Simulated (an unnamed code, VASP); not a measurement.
One calculation of Ta2C, two programs

```
CELL_PARAMETERS angstrom
3.10590 0.00000 0.00000
-1.55295 2.68979 0.00000
0.00000 0.00000 4.94640
ATOMIC_POSITIONS crystal
Ta 0.33333 0.66667 0.25201
Ta 0.66667 0.33333 0.74799
C 0.00000 0.00000 0.00000
```

Alike in both runs: task single point; functional PBEsol; k mesh 15 × 15 × 8; occupations gaussian, width 0.1 eV; no spin polarisation.

```csv
,VASP,unnamed code
version,VASP 6.6.1,unnamed code
potentials or method,"VASP PAW PBE potentials, release 64 (Ta_pv, C)","scalar-relativistic, plane waves, PAW"
plane-wave cutoff (eV),520,420
valence electrons in the cell,26,30
```

|  | VASP | unnamed code | unnamed code less VASP |
| --- | --- | --- | --- |
| gap on the k mesh at the Fermi level (eV) | none | none | - |
| pressure (GPa) | -2.6 | -3.1 | -0.48 |
| largest component of the traceless stress (GPa) | 0.38 | 0.35 | -0.028 |
| rms of the force components (eV/Å) | 0.044 | 0.023 | -0.0209 |

Atom by atom the forces differ by 0.021 eV/Å (rms over components). A gap of «none» marks a metal or a gap that the smearing closes. The two sets of potentials don't hold the same shells in valence.

Caveats: the PAW data sets were made with another functional, which shifts forces and pressure a little (VASP). Spin-orbit coupling is left out, which matters for the levels of Ta.
